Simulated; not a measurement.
CsBr: the effect of functional

Crystal: CsBr.

```xyz
2
Lattice="4.3543 0.0000 0.0000 0.0000 4.3543 0.0000 0.0000 0.0000 4.3543" Properties=species:S:1:pos:R:3 pbc="T T T"
Cs    0.0000    0.0000    0.0000
Br    2.1771    2.1771    2.1771
```

The cell comes from a database or a generator and needn't be the stable form of this composition.

The cell isn't the ideal one: volume scaled by 1.02.

Alike in all runs:

- Program: an electronic-structure code
- Task: single point
- Potentials or basis: all-electron LAPW, scalar-relativistic
- Basis error allowed: 0.001 eV/atom
- k mesh: 6 × 6 × 6
- Occupations: fermi-dirac, width 0.05 eV
- Spin: no spin polarisation

| functional | cutoff | gap on the mesh (eV) | pressure (GPa) |
| --- | --- | --- | --- |
| LDA | 98 eV (chosen from the basis error) | ? | ? |
| PBEsol | 99 eV (chosen from the basis error) | 4.16 | -1.0 |
| r2SCAN | 99 eV (chosen from the basis error) | 5.10 | -0.3 |

Problem. What does the run with functional LDA give?

Solution. gap on the mesh 3.95 eV; pressure -2.2 GPa.

Caveats: spin-orbit coupling is left out, which moves the levels of the heavy elements.

A k mesh can miss the band edges.

Runs at the PBE level aren't shown here.

Wall-clock times with 2 atoms in the input: LDA single point, 4.6 s; PBEsol single point, 7.3 s; r2SCAN single point, 9.6 s. They ran on one thread of Intel Xeon at 2.7 GHz. This isn't a like-for-like benchmark. The hosts were shared, so the times are rough. The program was a development build.
